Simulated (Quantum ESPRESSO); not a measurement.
Input of a Quantum ESPRESSO 7.5 run:

run.py

```python
import numpy as np
from ase.calculators.espresso import Espresso, EspressoProfile
from ase.io import read

atoms = read('CrN.cif')
atoms.set_initial_magnetic_moments([3.0, 0.0])

input_data = {
    'control': {'calculation': 'scf', 'prefix': 'pwscf', 'outdir': './tmp', 'tprnfor': True, 'tstress': True, 'disk_io': 'nowf'},
    'system': {'ecutwfc': 45.0, 'ecutrho': 360.0, 'nbnd': 19, 'occupations': 'smearing', 'smearing': 'fd', 'degauss': 0.00367493, 'nspin': 2},
    'electrons': {'conv_thr': 4e-10, 'electron_maxstep': 120, 'mixing_beta': 0.3},
}
pseudopotentials = {'Cr': 'cr_pbesol_v1.5.uspp.F.UPF', 'N': 'n_pbesol_v1.2.uspp.F.UPF'}
profile = EspressoProfile(command='mpirun -n 2 pw.x -nk 2', pseudo_dir='pseudo')
dft = Espresso(profile=profile, input_data=input_data, pseudopotentials=pseudopotentials, kpts=(10, 10, 10), koffset=(0, 0, 0))
atoms.calc = dft

print(f'energy {atoms.get_potential_energy():.8f} eV')
print('forces (eV/A)')
print(np.round(atoms.get_forces(), 6))
print('stress (eV/A^3, Voigt)')
print(np.round(atoms.get_stress(), 8))
print(f'Fermi level {dft.get_fermi_level():.4f} eV')
```

File CrN.cif:

```cif
data_CrN
_cell_length_a 3.11106933
_cell_length_b 3.11106933
_cell_length_c 3.11106933
_cell_angle_alpha 60.00000000
_cell_angle_beta 60.00000000
_cell_angle_gamma 60.00000000
_space_group_name_H-M_alt 'P1'
_space_group_name_Hall 'P 1'
_space_group_IT_number 1
loop_
_space_group_symop_operation_xyz
'x,y,z'
loop_
_atom_site_label
_atom_site_type_symbol
_atom_site_symmetry_multiplicity
_atom_site_Wyckoff_symbol
_atom_site_fract_x
_atom_site_fract_y
_atom_site_fract_z
_atom_site_occupancy
Cr1 Cr 1 a 0.7500000000 0.7500000000 0.7500000000 1
N1 N 1 a 0.0000000000 0.0000000000 0.0000000000 1
```

Potentials or basis: GBRV 1.5 PBEsol.

Launch:

```bash
$ OMP_NUM_THREADS=1 python run.py
```

Task: What does it give for the band gap on the k mesh?

Result: None (metal or under the smearing width).

Task: Estimate the absolute moment.

Result: 2.12 μB per cell.

Caveat: a cell with one magnetic atom can't hold antiferromagnetic order, which such compounds often take. With open d or f shells a metallic result of PBEsol can be an artefact of self-interaction; +U or a hybrid may open a gap.

Run time: the PBEsol single point behind this (2 atoms in its input) took 32 s of wall time on 2 MPI ranks of Intel Xeon Platinum 8259CL (Skylake/Cascade Lake). The host was shared with other jobs, which can slow a run.
